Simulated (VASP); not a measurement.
YSb:

```xyz
2
Lattice="0.0000 3.0950 3.0950 3.0950 0.0000 3.0950 3.0950 3.0950 0.0000" Properties=species:S:1:pos:R:3 pbc="T T T"
Y     3.0950    3.0950    3.0950
Sb    0.0000    0.0000    0.0000
```

| Property | Result |
| --- | --- |
| Program | VASP 6.6.1 |
| Task | relaxation of cell and atoms |
| Functional | AM05 |
| Potentials or basis | VASP PAW PBE potentials, release 64 (Y_sv, Sb) |
| Cutoff | 600 eV |
| k mesh | 10 × 10 × 10 |
| Occupations | methfessel-paxton, width 0.1 eV |
| Spin | no spin polarisation |

At the start: pressure -2.0 GPa; volume 29.65 Å³/atom.

**Question.** Where does the relaxation end?

**Answer.** Over 3 steps the energy falls by 6.4 meV/atom and the volume is 28.66 Å³/atom (-3.3 %); space group Fm-3m (No. 225, to 0.05 Å).

The path:
| step | energy change (eV) | largest force (eV/Å) | pressure (GPa) | volume (Å³) |
| --- | --- | --- | --- | --- |
| 1 | 0.0000 | 0.0000 | -2.01 | 59.29 |
| 2 | -0.0081 | 0.0000 | 1.35 | 56.16 |
| 3 | -0.0128 | 0.0000 | 0.00 | 57.31 |

Final structure:
```cif
data_structure
_symmetry_space_group_name_H-M 'P 1'
_symmetry_Int_Tables_number 1
_cell_length_a 4.3277
_cell_length_b 4.3277
_cell_length_c 4.3277
_cell_angle_alpha 60.000
_cell_angle_beta 60.000
_cell_angle_gamma 60.000
_cell_volume 57.31
loop_
_atom_site_label
_atom_site_type_symbol
_atom_site_fract_x
_atom_site_fract_y
_atom_site_fract_z
_atom_site_occupancy
Y1 Y 0.50000 0.50000 0.50000 1
Sb1 Sb 0.00000 0.00000 0.00000 1
```

Caveat: the PAW data sets were made with another functional, which shifts forces and pressure a little.

Time and hardware: the AM05 cell relaxation behind this (2 atoms in its input) took 55 s of wall time on one MPI rank of Intel Xeon 6975P-C (Granite Rapids). Launch command: `mpirun -np 1 vasp_std > vasp.out`. The host was shared with other jobs.
